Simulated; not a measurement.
The system is TiRu.

```
CELL_PARAMETERS angstrom
3.06700 0.00000 0.00000
0.00000 3.06700 0.00000
0.00000 0.00000 3.06700
ATOMIC_POSITIONS crystal
Ru 0.00000 0.00000 0.00000
Ti 0.50000 0.50000 0.50000
```

Base run:

| Item | Value |
| --- | --- |
| Program | unnamed code |
| Functional | PBEsol |
| Potentials or basis | built-in PAW |
| Cutoff | 420 eV (not typed: the program's choice for these potentials) |
| k mesh | 9 × 9 × 9 |
| Occupations | fermi-dirac, width 0.05 eV |
| Spin | no spin polarisation |

Its results: band gap on the k mesh none (metal or under the smearing width); pressure -4.5 GPa.

Question: The run is repeated on the same cell with these changes: functional from PBEsol to PBE. What comes out?

Answer: Band gap on the k mesh none (metal or under the smearing width); pressure 3.2 GPa.

PBE binds less tightly than PBEsol, so the same cell stands under more pressure.

Caveats: the PAW data sets come from PBE, with cores solved anew for the run's functional, which leaves a small shift of forces and pressure (some runs).

Wall-clock times with 2 atoms in the input: PBE band structure, 3.1 s; PBEsol band structure, 4.2 s. They ran on 2 threads of Intel Xeon at 2.5 GHz (Skylake/Cascade Lake). This isn't a like-for-like benchmark. The hosts were shared, so the times are rough. The program was a development build.
